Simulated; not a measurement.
## SnS under changes of volume

One of the cells (24.863 Å³/atom); the others are scaled copies at fixed shape and fractional positions:

```
Sn S
1.0
     2.07400   -5.74000    0.00000
     2.07400    5.74000    0.00000
     0.00000    0.00000    4.17700
Sn S
2 2
Direct
  0.12000 0.88000 0.75000
  0.88000 0.12000 0.25000
  0.34900 0.65100 0.75000
  0.65100 0.34900 0.25000
```

Measurements of this composition are mostly on another form, of space group No. 62.

```yaml
Program: an electronic-structure code
Functional: PBE
Potentials_or_basis: built-in PAW
Cutoff: "420 eV (not typed: the program's choice for these potentials)"
k_mesh: 7 × 7 × 7
Occupations: fermi-dirac, width 0.05 eV
Spin: no spin polarisation
```

| volume (Å³/atom) | energy over the lowest point (meV/atom) | pressure (GPa) | gap on the mesh (eV) | largest force (eV/Å) |
| --- | --- | --- | --- | --- |
| 23.371 | 5.84 | 2.3 | 0.62 | 0.204 |
| 23.869 | 0.95 | 0.9 | 0.70 | 0.206 |
| 24.366 | 0.00 | -0.3 | 0.78 | 0.320 |
| 24.863 | 2.59 | -1.4 | 0.85 | 0.427 |
| 25.360 | 8.34 | -2.3 | 0.91 | 0.527 |
| 25.858 | ? | ? | ? | ? |
| 26.355 | 28.09 | -4.0 | 1.00 | 0.707 |

**Question.** What does the run at 25.858 Å³/atom give?

**Answer.** Energy over the lowest point 16.94 meV/atom; pressure -3.2 GPa; gap on the mesh 0.96 eV; largest force 0.620 eV/Å.

Worked out: A Birch-Murnaghan fit of order 3 (a polynomial in V^(-2/3)) to the other rows has its minimum at 24.24 Å³/atom with B0 = V·E''(V) = 57 GPa and B' = 4.3 at fixed shape and positions, which overstates the stiffness. It gives 16.95 meV/atom at 25.858 Å³/atom, against the run's 16.94, and -dE/dV = -3.2 GPa, against -3.2. A parabola through the other rows of the gap, of slope 2.43 eV per unit of ln V there, gives 0.96 eV, against the run's 0.96.

Energies are extrapolated to zero smearing.

Caveats: odd divisions of the mesh miss points on the zone boundary, where band edges often lie, so the gap on the mesh can be too wide; spin-orbit coupling is left out, which moves the levels of the heavy elements; the cell was measured hot, at 905 K.

A mesh can miss the band edges.

Run times: 7 timed runs behind this (PBE single point; inputs of 4 atoms) needed 4.3 to 4.6 s of wall time each (median 4.5 s), on 2 threads of Arm Neoverse V1. Launch command: `dft run input.yaml --threads 2 --pin off --max-ram 5120MiB --backend cpu --events-out ev --progress --plain --runs-dir out`. The hosts were shared with other jobs. The program was a development build.
